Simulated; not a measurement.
## MoW: the effect of functional

MoW:

```
W Mo
1.0
     1.57928   -2.23430    0.00000
     1.57928    2.23430    0.00000
     0.00000    0.00000    4.48659
W Mo
1 1
Direct
  0.50000 0.50000 0.50000
  0.00000 0.00000 0.00000
```

The cell comes from a database or a generator and needn't be the stable form of this composition.

Alike in all runs:

| Item | Value |
| --- | --- |
| Program | unnamed code |
| Task | equation of state |
| Potentials or basis | built-in PAW |
| k mesh | 10 × 10 × 6 |
| Occupations | fermi-dirac, width 0.05 eV |
| Spin | no spin polarisation |

Problem. One run gave: V0 of scaled cells 15.25 Å³/atom; B0 312 GPa. Which functional did it use?
A. r2SCAN
B. LDA
C. PBEsol

Solution. B.

```tsv
functional	cutoff	V0 of scaled cells (Å³/atom)	B0 (GPa)
PBEsol	420 eV	15.52	301
LDA	420 eV	15.25	312
r2SCAN	500 eV	15.79	294
```

Caveats: the cell was scaled at fixed shape and fractional positions, which overstates the stiffness of a crystal with free parameters, most of all of layers and chains; the PAW data sets come from PBE, with cores solved anew for the run's functional, which leaves a small shift of forces and pressure.

Not every run made on this cell is shown here.

Wall times with 2 atoms in the input: PBEsol equation of state, 23 s on one thread of Intel Xeon at 2.3 GHz; r2SCAN equation of state, 28 s on 2 threads of AMD EPYC 7R43 (Zen 3); LDA equation of state, 28 s on one thread of Intel Xeon at 2.3 GHz. The times give a sense of scale, and aren't a controlled comparison. The hosts were shared, and the program was a development build.
